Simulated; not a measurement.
Crystal: KEuS2.

```xyz
4
Lattice="2.0490 1.1830 7.2737 -2.0490 1.1830 7.2737 0.0000 -2.3660 7.2737" Properties=species:S:1:pos:R:3 pbc="T T T"
Eu    0.0000    0.0000   10.9106
K     0.0000    0.0000    0.0000
S     0.0000    0.0000   16.6854
S     0.0000    0.0000    5.1358
```

| Quantity | Value |
| --- | --- |
| Program | unnamed code |
| Task | single point |
| Functional | PBE |
| Potentials or basis | built-in PAW |
| Cutoff | 420 eV (not typed: the program's choice for these potentials) |
| k mesh | 8 × 8 × 8 |
| Occupations | fermi-dirac, width 0.05 eV |
| Spin | collinear spin, ferromagnetic start |
| Starting moments | [7.0, 0.0, 0.0, 0.0] μB |

On this cell: pressure 2.0 GPa; largest force 0.069 eV/Å; net moment 6.00 μB per cell; site moments Eu +6.30; K -0.01; S -0.18 μB; band gap on the k mesh none (metal or under the smearing width).

The same run follows on a disturbed copy (atoms moved at random, drawn with an rms of 0.05 Å):

```xyz
4
Lattice="2.0490 1.1830 7.2737 -2.0490 1.1830 7.2737 0.0000 -2.3660 7.2737" Properties=species:S:1:pos:R:3 pbc="T T T"
Eu   -0.0040    0.0379   10.8823
K     0.0164    0.0315   -0.0021
S    -0.0121    0.0029   16.6966
S    -0.0081   -0.0012    5.1499
```

Problem. What does the disturbed cell give?

Solution. The energy (extrapolated to zero smearing) moves by +2.8 meV/atom; pressure 2.0 GPa; largest force 0.388 eV/Å; net moment 6.00 μB per cell; site moments Eu +6.29; K -0.01; S -0.17, -0.19 μB; band gap on the k mesh none (metal or under the smearing width).

Forces in eV/Å, atoms in the order of the input:
```
Eu  -0.030 -0.199  0.332
K   -0.036 -0.038 -0.025
S    0.042  0.125 -0.220
S    0.024  0.112 -0.087
```

Stress tensor (GPa, compression positive):
```
 2.15 -0.02 -0.02
-0.02  2.25 -0.04
-0.02 -0.04  1.57
```

Caveats: spin-orbit coupling is left out, which moves the levels of the heavy elements; a cell with one magnetic atom can't hold antiferromagnetic order, which such compounds often take; without U or exact exchange the f levels are misplaced, which can close gaps and shift moments and volumes.

Timing: of two timed runs behind this (PBE single point; inputs of 4 atoms), the shorter took 16 s of wall time and the longer 1.8 min, on 2 threads of Arm Neoverse V1. Launch command: `dft run input.yaml --threads 2 --pin off --max-ram 5120MiB --backend cpu --events-out ev --progress --plain --runs-dir out`. The hosts were shared, and the program was a development build.
